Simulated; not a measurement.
**How fast does Ge move in TiB2?**

These are results of DFT PBE, scalar-relativistic, plane waves, PAW, not measurements. Run with 420 eV cutoff, 4×4×4 k-mesh, Gaussian smearing of 0.10 eV, no spin polarisation.

Host crystal, relaxed:

```xyz
3
Lattice="3.0319 0.0000 0.0000 -1.5159 2.6257 0.0000 0.0000 0.0000 3.2244" Properties=species:S:1:pos:R:3 pbc="T T T"
Ti    0.0000    0.0000    0.0000
B     0.0000    1.7505    1.6122
B     1.5159    0.8752    1.6122
```

In a supercell of 24 host sites, Ge trades places with a neighbouring Ti vacancy, moving 3.03 Å. Climbing-image nudged elastic band at fixed cell; the order of the saddle wasn't checked, and the small cell leaves errors of about a tenth of an eV.

```csv
image,path (Å),E − E(0) (eV)
0,0.00,0.000
1,0.51,0.160
2,1.02,0.355
3,1.53,0.418
4,2.04,0.355
5,2.54,0.160
6,3.05,0.000
```

Question: What are the barriers forward and back, and what attempt frequency does the shape suggest?

Answer: Forward 0.42 eV, back 0.42 eV, the ends being level. For a sinusoidal profile E_b sin²(πx/l), with the Ge atom alone moving, ν = (1/l)√(E_b/2m) = 1.7×10¹² s⁻¹, within an order of magnitude of the customary 10¹³ s⁻¹; a true prefactor needs the vibrations at the minimum and at the saddle.

Question: With ν = 10¹³ s⁻¹, how often does the exchange happen at 300, 600 and 1000 K once atom and vacancy are neighbours, taking the host as solid throughout? Does that give the diffusivity?

Answer: k = ν exp(−E_b/k_BT):
```
T (K) k (1/s) wait (s)
  300   9.5×10⁵   1.0×10⁻⁶
  600   3.1×10⁹  3.2×10⁻¹⁰
 1000  7.8×10¹⁰  1.3×10⁻¹¹
```

No. The atom can jump only when a vacancy is beside it, so where vacancies are thermal the activation energy of diffusion adds the vacancy's formation energy less any binding to Ge; where doping, quenching or off-stoichiometry fixes their number, it doesn't. And repeated exchanges only swap the two back and forth: Ge gets on when the vacancy moves round it by other jumps, which the correlation factor counts. An error of 0.1 eV in the barrier changes k by a factor of 48 at 300 K and 3.2 at 1000 K.

Cost: 1 run of about 19 core-minutes, on Arm Neoverse V2 (shared hosts).